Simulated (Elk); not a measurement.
**HfCo under changes of volume**

One of the cells (16.154 Å³/atom); the others are scaled copies at fixed shape and fractional positions:

```
CELL_PARAMETERS angstrom
3.18495 0.00000 0.00000
0.00000 3.18495 0.00000
0.00000 0.00000 3.18495
ATOMIC_POSITIONS crystal
Hf 0.50000 0.50000 0.50000
Co 0.00000 0.00000 0.00000
```

```yaml
Program: Elk 11.2.3 (patched build)
Functional: PBE
Potentials_or_basis: APW+lo converged
rgkmax: 10
k_mesh: 8 × 8 × 8
Occupations: fermi-dirac, width 0.05 eV
Spin: collinear spin, ferromagnetic start
Seed_fields_in_the_spheres: "[0.0, 2.0] a.u."
```

```tsv
volume (Å³/atom)	energy over the lowest point (meV/atom)	moment (μB per cell)
14.887	34.83	0.90
15.204	15.36	0.91
15.520	3.52	0.91
16.154	0.00	0.92
16.471	7.01	0.93
16.787	?	?
```

Task: What does the run at 16.787 Å³/atom give?

Result: Energy over the lowest point 19.04 meV/atom; moment 0.93 μB per cell.

Worked out: A Birch-Murnaghan fit of order 3 (a polynomial in V^(-2/3)) to the other rows has its minimum at 15.92 Å³/atom with B0 = V·E''(V) = 155 GPa and B' = 4.1. It gives 19.13 meV/atom at 16.787 Å³/atom, against the run's 19.04. A straight line through the other rows of the moment, of slope 0.0169 μB per Å³/atom, extrapolates to 0.93 μB, against the run's 0.93.

Energies are extrapolated to zero smearing.

Caveats: no other magnetic states were tried; some core charge leaks from the spheres.

Cost: 6 timed runs behind this (PBE equation of state; inputs of 2 atoms) took 3.2 to 3.6 min of wall time each (median 3.5 min), on 4 threads of Arm Neoverse N1. Launch command: `OMP_NUM_THREADS=4 elk`. The hosts were shared, so the times are rough.
